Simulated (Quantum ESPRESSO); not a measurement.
Pd, 1 atom in the cell. It takes space group Fm-3m (No. 225, cubic). The conventional cell has a = 3.893 Å, b = 3.893 Å, c = 3.893 Å, α = 90.00°, β = 90.00°, γ = 90.00°. Around Pd (site symmetry m-3m) lie 12 Pd at 2.75 Å. 

- Program: Quantum ESPRESSO 7.5
- Task: Hubbard U by linear response
- Functional: LDA
- Potentials or basis: PseudoDojo 0.4.1 SR LDA standard
- Cutoff: 1116 eV
- Density cutoff: 4463 eV
- k mesh: 8 × 8 × 8
- Occupations: cold, width 0.2 eV
- Spin: no spin polarisation
- Hubbard terms: Pd d U = 8.0 eV
- Start of the occupations: default
- Hubbard projectors: ortho-atomic
- Form of the LDA correlation: PW92
- Mixing beta: 0.3
- Most SCF iterations: 120
- SCF threshold: 2e-10 Ry
- q mesh: 2 × 2 × 2

Potentials or basis: PseudoDojo 0.4.1 SR LDA standard.

The run is started by

```console
$ OMP_NUM_THREADS=1 pw.x -in pw.in > pw.out
$ OMP_NUM_THREADS=1 pw.x -in scf2.in > scf2.out
$ OMP_NUM_THREADS=1 hp.x -in hp.in > hp.out
```

Hardware: 1 thread of Arm Neoverse N1 (shared host).

Question: Estimate the wall time of this run.

Answer: Wall time 3.9 min on 1 thread of Arm Neoverse N1 (shared host), peak memory 0.05 GiB. Counts: scf iterations 14, k pools 1, bands 18, k points 29, g dense 9841.
